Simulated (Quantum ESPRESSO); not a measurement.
ZrTi under changes of volume

One of the cells (20.326 Å³/atom); the others are scaled copies at fixed shape and fractional positions:

```
CELL_PARAMETERS angstrom
3.11193 0.00000 0.00000
0.00000 3.11193 0.00000
0.00000 0.00000 4.19777
ATOMIC_POSITIONS crystal
Zr 0.50000 0.50000 0.50000
Ti 0.00000 0.00000 0.00000
```

The cell comes from a database or a generator and needn't be the stable form of this composition.

| Item | Value |
| --- | --- |
| Program | Quantum ESPRESSO 7.5 |
| Functional | PBE |
| Potentials or basis | SSSP 1.3 efficiency PBE |
| Cutoff | 748 eV |
| Density cutoff | 5987 eV |
| k mesh | 9 × 9 × 6 |
| Occupations | fermi-dirac, width 0.05 eV |
| Spin | no spin polarisation |

```tsv
volume (Å³/atom)	energy over the lowest point (meV/atom)	pressure (GPa)
19.106	22.98	6.5
19.513	9.67	4.1
19.919	2.17	1.9
20.326	0.00	-0.1
20.732	2.70	-1.9
21.139	9.86	-3.6
21.545	?	?
```

Task: What does the run at 21.545 Å³/atom give?

Result: Energy over the lowest point 21.09 meV/atom; pressure -5.1 GPa.

Worked out: A Birch-Murnaghan fit of order 3 (a polynomial in V^(-2/3)) to the other rows has its minimum at 20.30 Å³/atom with B0 = V·E''(V) = 96 GPa and B' = 3.4 at fixed shape and positions, which overstates the stiffness. It gives 21.10 meV/atom at 21.545 Å³/atom, against the run's 21.09, and -dE/dV = -5.2 GPa, against -5.1.

Energies are extrapolated to zero smearing.

Time and hardware: 7 timed runs behind this (PBE single point; inputs of 2 atoms) needed 38 to 44 s of wall time each (median 42 s), on one thread of Arm Neoverse V2. Launch command: `OMP_NUM_THREADS=1 pw.x -in pw.in > pw.out`. The hosts were shared with other jobs.
